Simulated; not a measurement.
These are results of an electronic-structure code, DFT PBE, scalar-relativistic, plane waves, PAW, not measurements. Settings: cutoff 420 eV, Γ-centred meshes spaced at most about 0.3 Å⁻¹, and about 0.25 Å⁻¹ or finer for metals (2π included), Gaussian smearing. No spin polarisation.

All energies are static (0 K, no zero-point motion).

Problem. Order these relaxed structures of Al₂Cu by energy, lowest first, with the energy over the lowest of them.
A.

```
Al Cu
1.0
    -2.23084    2.23084    6.39099
     2.23084   -2.23084    6.39099
     2.23084    2.23084   -6.39099
Al Cu
4 2
Direct
  0.19459 0.19459 0.00000
  0.94459 0.44459 0.50000
  0.55541 0.05541 0.50000
  0.80541 0.80541 0.00000
  0.00000 0.00000 0.00000
  0.75000 0.25000 0.50000
```

B.

```
Al Cu
1.0
     5.46742    0.00000    0.00000
    -2.73371    4.73493    0.00000
     0.00000    0.00000    4.02753
Al Cu
4 2
Direct
  0.50000 0.00000 0.50000
  0.00000 0.50000 0.50000
  0.50000 0.50000 0.50000
  0.00000 0.00000 0.50000
  0.33333 0.66667 0.00000
  0.66667 0.33333 0.00000
```

C.

```
Al Cu
1.0
     2.78710    0.00000    0.00000
    -1.39355    2.41370    0.00000
     0.00000    0.00000   13.23978
Al Cu
4 2
Direct
  0.33333 0.66667 0.22806
  0.33333 0.66667 0.59210
  0.66667 0.33333 0.40790
  0.66667 0.33333 0.77194
  0.33333 0.66667 0.92400
  0.66667 0.33333 0.07600
```

Solution. C (0 meV/atom), B (150 meV/atom), A (277 meV/atom). Forms: C P-3m1; B P6/mmm; A anatase type, I4_1/amd. Counting all near atoms (those within 1.25 times the shortest distance at each site; a plus sign parts nearer from farther groups; a slash parts the counts of unlike sites): C has Al 12, Cu 12; B has Al 6/10, Cu 6+3; A has Al 3+2, Cu 6. All come from invented guesses. The lowest form computed isn't among them: it has the fluorite type, space group Fm-3m (No. 225), 16.1 Å³/atom, is reached from a Materials Project cell (its symmetry changed) and lies 179 meV/atom below the best shown.

Cells relaxed within their symmetry can be saddle points. Some types were kept out of the candidates beforehand, so the set may lack a known form.
